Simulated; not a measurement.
# Hf3Ge: relaxation of cell and atoms with PBEsol

Hf3Ge:

```xyz
4
Lattice="-2.0940 2.0940 4.6381 2.0940 -2.0940 4.6381 2.0940 2.0940 -4.6381" Properties=species:S:1:pos:R:3 pbc="T T T"
Hf    0.0000    0.0000    4.6381
Hf    2.0940    0.0000    2.3190
Hf    0.0000    2.0940    2.3190
Ge    0.0000    0.0000    0.0000
```

The cell comes from a database or a generator and needn't be the stable form of this composition.

```yaml
Program: an electronic-structure code
Task: relaxation of cell and atoms
Functional: PBEsol
Potentials_or_basis: built-in PAW
Cutoff: "420 eV (not typed: the program's choice for these potentials)"
k_mesh: 9 × 9 × 9
Occupations: fermi-dirac, width 0.05 eV
Spin: no spin polarisation
Target_pressure: 5 GPa
Target_pressure_GPa: 5
```

| Property | Result |
| --- | --- |
| Relaxed volume | 18.79 Å³/atom |
| Relaxed cell | a = 5.358 Å, b = 5.358 Å, c = 5.358 Å, α = 135.26°, β = 135.26°, γ = 65.13° |
| Space group after relaxing (to 0.05 Å) | I4/mmm (No. 139) |
| Energy change on relaxing (the enthalpy is what falls) | -1.3 meV/atom |
| Ionic steps | 6 |
| Pressure after relaxing | 5.0 GPa |
| Band gap on the k mesh | none (metal or under the smearing width) |

The path:
```
step  energy change (eV)  largest force (eV/Å)  volume (Å³)
   1              0.0000                0.0000        81.35
   2              0.3029                0.0000        70.21
   3             -0.0216                0.0000        75.67
   4             -0.0081                0.0000        75.18
   5             -0.0068                0.0000        75.14
   6             -0.0051                0.0000        75.14
```

Final structure:
```xyz
4
Lattice="-2.0395 2.0395 4.5159 2.0395 -2.0395 4.5159 2.0395 2.0395 -4.5159" Properties=species:S:1:pos:R:3 pbc="T T T"
Hf    0.0000    0.0000    4.5159
Hf    2.0395    0.0000    2.2580
Hf    0.0000    2.0395    2.2580
Ge    0.0000    0.0000    0.0000
```

Levels at points of the mesh, in eV from the Fermi level:
| k point | band 42 | band 43 | band 44 | band 45 | band 46 | band 47 | band 48 | band 49 | band 50 | band 51 |
| --- | --- | --- | --- | --- | --- | --- | --- | --- | --- | --- |
| (0.00, 0.00, 0.00) | -2.38 | -2.38 | -1.81 | -1.04 | -0.32 | 0.50 | 0.51 | 0.51 | 2.31 | 2.48 |

It took 69 s on 2 threads of Arm Neoverse V2, with other jobs on the host, peak memory 0.58 GiB.

Caveat: the plane-wave basis is chosen anew once the cell has moved, so the energies of steps on either side of that aren't comparable; the PAW data sets come from PBE, with cores solved anew for the run's functional, which leaves a small shift of forces and pressure. The run has no spin-orbit coupling, so splittings on Hf are missing.
